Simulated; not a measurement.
SiO$_{2}$ (R32), random displacements

Computed with an electronic-structure code, DFT LDA, scalar-relativistic, plane waves, PAW. The runs took a 420 eV cutoff, a Γ-centred 6×6×6 mesh and Gaussian smearing (0.05 eV). No spin polarisation. Energies are free energies at this smearing, counted from the undisturbed cell; pressure is positive in compression.

Zero of the scan (relaxed at this level; this form isn't the usual structure):

```yaml
crystal:
  lattice:
    - [3.96212, 2.28753, 2.60648]
    - [-3.96212, 2.28753, 2.60648]
    - [0.00000, -4.57506, 2.60648]
  atoms:
    - { symbol: Si, position: [0.71536, 0.28464, 0.50000] }
    - { symbol: Si, position: [0.50000, 0.71536, 0.28464] }
    - { symbol: Si, position: [0.28464, 0.50000, 0.71536] }
    - { symbol: O, position: [0.30903, 0.69097, 0.50000] }
    - { symbol: O, position: [0.50000, 0.30903, 0.69097] }
    - { symbol: O, position: [0.69097, 0.50000, 0.30903] }
    - { symbol: O, position: [0.00000, 0.33349, 0.66651] }
    - { symbol: O, position: [0.66651, 0.00000, 0.33349] }
    - { symbol: O, position: [0.33349, 0.66651, 0.00000] }
```

The atoms are displaced (Å, in the unstrained cell):

```tsv
atom	ux	uy	uz
Si1	-0.250	-0.166	-0.144
Si2	-0.037	-0.448	-0.473
Si3	0.202	0.269	-0.047
O4	-0.432	-0.047	-0.006
O5	0.032	-0.147	-0.268
O6	0.243	0.371	0.030
O7	0.051	0.287	0.509
O8	-0.048	0.007	-0.004
O9	0.239	-0.126	0.403
```

The cell is not strained.

Task: What are the energy change, the stress and the forces?

Result: ΔE = 2786.3 meV/atom; stress (xx, yy, zz, yz, xz, xy; compression positive) (27.71, 72.77, 17.95, -1.91, 16.37, 8.39) GPa.
```csv
atom,Fx (eV/Å),Fy,Fz
Si1,10.87,12.98,-0.66
Si2,6.15,-26.90,16.42
Si3,3.54,13.62,20.57
O4,2.23,0.20,1.12
O5,3.49,-5.94,1.28
O6,-1.30,-6.69,-0.15
O7,-17.44,-22.83,-22.41
O8,-1.34,-1.27,2.34
O9,-6.19,36.84,-18.51
```

Cost: 1 run of about 1.1 core-minutes, on Intel Xeon Platinum 8259CL (Skylake/Cascade Lake) (shared hosts).